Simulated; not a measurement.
Runs of the program on Ga. The structure is monoclinic, space group C2/c (No. 15). The conventional cell has a = 2.766 Å, b = 8.053 Å, c = 3.332 Å, α = 90.00°, β = 92.02°, γ = 90.00°. Around Ga (site symmetry 2) lie 8 Ga at 2.69 to 2.92 Å. This isn't the form of Ga at room conditions, which is orthorhombic.

```csv
level,cutoff (eV),gap on the mesh (eV),pressure (GPa),relaxed volume (Å³/atom)
LDA,420,none,0.0,17.29
PBEsol,420,none,0.0,17.92
RPBE,420,none,0.0,(a)
BLYP,420,none,0.0,21.77
r2SCAN,500,none,0.0,(b)
```

Alike in all rows: task relaxation of cell and atoms; potentials or basis built-in PAW; no spin polarisation; cell relaxed; k mesh 10 × 10 × 8; smearing fermi-dirac 0.05 eV.

Estimate the missing entries.

(a) 19.89; (b) 18.12.

Caveats: the plane-wave basis is chosen anew once the cell has moved, so the energies of steps on either side of that aren't comparable; the PAW data sets come from PBE, with cores solved anew for the run's functional, which leaves a small shift of forces and pressure; the volume moved by over 15 % (some runs).

A k mesh can miss the band edges, and the runs leave out spin-orbit coupling on Ga.

A gap of «none» marks a metal or a gap under the smearing width.

Runs at the PBE level aren't shown here.

Wall-clock times with 2 atoms in the input: LDA cell relaxation, 35 s; RPBE cell relaxation, 41 s; PBEsol cell relaxation, 47 s; BLYP cell relaxation, 84 s; r2SCAN cell relaxation, 89 s. They ran on 2 threads of Arm Neoverse V2. This isn't a like-for-like benchmark. The hosts were shared, and the program was a development build.
